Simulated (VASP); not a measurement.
HfS2: band structure with PBE

**Experimental background.**

From “Stress-Tuned Optical Transitions in Layered 1T-MX2 (M=Hf, Zr, Sn; X=S, Se) Crystals”, 2022, pmc:9565717, for a bulk crystal of HfS2: band gap 1.96 eV (indirect).

The system is HfS2.

```
Hf S
1.0
     3.63966    0.00000    0.00000
    -1.81983    3.15204    0.00000
     0.00000    0.00000    6.05556
Hf S
1 2
Cartesian
  0.0000 0.0000 0.0000
  0.0000 2.1014 1.4294
  1.8198 1.0507 4.6262
```

The cell is a database's computed one.

| Quantity | Value |
| --- | --- |
| Program | VASP 6.6.1 |
| Task | band structure |
| Functional | PBE |
| Potentials or basis | VASP PAW PBE potentials, release 64 (Hf_sv_GW, S_GW) |
| Cutoff | 550 eV |
| k mesh | 8 × 8 × 5 |
| Occupations | fermi-dirac, width 0.05 eV |
| Spin | no spin polarisation |
| Further INCAR settings | ALGO = Normal; EDIFF = 1e-06 |

The band gap on the k mesh is 1.21 eV, indirect (least direct gap 1.92 eV). The band gap along the path is 1.18 eV, indirect (least direct gap 1.98 eV).

Levels at the corners of the path, in eV from the valence-band top:
| point | band 8 | band 9 | band 10 | band 11 | band 12 | band 13 | band 14 | band 15 | band 16 |
| --- | --- | --- | --- | --- | --- | --- | --- | --- | --- |
| Γ | -2.76 | -2.76 | -0.06 | -0.04 | -0.04 | 2.02 | 2.02 | 2.70 | 5.56 |
| M | -2.85 | -2.45 | -2.39 | -1.75 | -1.24 | 1.33 | 4.06 | 4.07 | 6.37 |
| M | -2.85 | -2.45 | -2.39 | -1.75 | -1.24 | 1.33 | 4.06 | 4.07 | 6.37 |
| K | -3.45 | -3.45 | -2.03 | -2.03 | -1.63 | 2.62 | 3.74 | 3.74 | 5.73 |
| K | -3.45 | -3.45 | -2.03 | -2.03 | -1.63 | 2.62 | 3.74 | 3.74 | 5.73 |
| Γ | -2.76 | -2.76 | -0.06 | -0.04 | -0.04 | 2.02 | 2.02 | 2.70 | 5.53 |
| Γ | -2.76 | -2.76 | -0.06 | -0.04 | -0.04 | 2.02 | 2.02 | 2.70 | 5.57 |
| A | -2.73 | -2.73 | -1.60 | -0.13 | -0.13 | 1.99 | 1.99 | 2.96 | 5.92 |
| A | -2.73 | -2.73 | -1.60 | -0.13 | -0.13 | 1.99 | 1.99 | 2.96 | 5.90 |
| L | -3.31 | -2.55 | -2.27 | -1.06 | -0.90 | 1.18 | 4.05 | 4.11 | 5.86 |
| L | -3.31 | -2.55 | -2.27 | -1.06 | -0.90 | 1.18 | 4.05 | 4.11 | 5.86 |
| H | -3.60 | -3.60 | -2.03 | -1.76 | -1.76 | 2.78 | 3.45 | 3.45 | 6.22 |
| H | -3.60 | -3.60 | -2.03 | -1.76 | -1.76 | 2.78 | 3.45 | 3.45 | 6.22 |
| A | -2.73 | -2.73 | -1.60 | -0.13 | -0.13 | 1.99 | 1.99 | 2.96 | 5.90 |
| L | -3.31 | -2.55 | -2.27 | -1.06 | -0.90 | 1.18 | 4.05 | 4.11 | 5.86 |
| M | -2.85 | -2.45 | -2.39 | -1.75 | -1.24 | 1.33 | 4.06 | 4.07 | 6.37 |
| K | -3.45 | -3.45 | -2.03 | -2.03 | -1.63 | 2.62 | 3.74 | 3.74 | 5.73 |
| H | -3.60 | -3.60 | -2.03 | -1.76 | -1.76 | 2.78 | 3.45 | 3.45 | 6.22 |

Run time: 2.4 min on 1 thread of Intel(R) Xeon(R) Platinum 8375C CPU @ 2.90GHz (Ice Lake), on a shared host, peak memory 0.39 GiB.

Measured gap of HfS2: 1.96 eV (indirect; quoted in “Stress-Tuned Optical Transitions in Layered 1T-MX2 (M=Hf, Zr, Sn; X=S, Se) Crystals”, 2022, pmc:9565717). This calculation gives 1.18 eV (-0.78 eV). Spin-orbit coupling on Hf is left out. The value is that of PBE, without temperature or zero-point motion. Semilocal functionals fall short of measured gaps as a rule. The cell is a database's relaxed one, not the measured one, which moves gaps too.

Caveat: the log is that of the step along the path at fixed density, whose energy, stress, charges and moments have no meaning; spin-orbit coupling is left out, which moves the levels of the heavy elements.
